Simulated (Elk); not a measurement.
An Elk run on Y with settings drawn from a wide range, so not all are converged; totals and levels move with the basis, and no second program has checked them. The calculation used DFT, PBE, all-electron APW+lo, Dirac cores, scalar-relativistic bands in Elk 11.2.3 with local patches. Elk's input is in atomic units.

Command: `OMP_NUM_THREADS=1 elk` The run took about 6.3 s on 1 thread of a shared machine.

```
tasks
  0
  110
  115

xctype
  20

rgkmax
  7

gmaxvr
  10

lmaxapw
  10

lmaxo
  8

lmaxi
  2

nrmtscf
  2

nempty
  8

epspot
  1e-06

epsengy
  0.0001

maxscl
  60

swidth
  0.0005

stype
  3

lradstp
  4

mixtype
  3

hmaxvr
  4

tforce
  .true.

sppath
  './'

avec
  0.00000000000 4.85450262005 4.85450262005
  4.85450262005 0.00000000000 4.85450262005
  4.85450262005 4.85450262005 0.00000000000

atoms
  1
  'Y.in'
  1
  0.000000000000 0.000000000000 0.000000000000   0.000 0.000 0.000

ngridk
  6 6 6
```

Muffin-tin radii in the species files: Y 2.08 bohr.

The cell is the one relaxed in the Materials Project (mp-9), not relaxed further here; entries there can be hypothetical. The listed cell was then made from it by scaling, straining or moving an atom.

Spin polarisation is left out, and whether a magnetic state lies lower isn't shown here.

Question: What does the run give?

Answer: It converged; total energy -3385.7096 Ha, charge error 0.0003 e; sphere charges Y 35.70 e; gap none; Y core levels 1s 16855.2, 2s 2304.9, 2p1/2 2103.5, 2p3/2 2026.7, 3s 363.5, 3p1/2 289.4, 3p3/2 277.4, 3d3/2 147.1, 3d5/2 145.0 eV below the Fermi level; 14 SCF iterations.
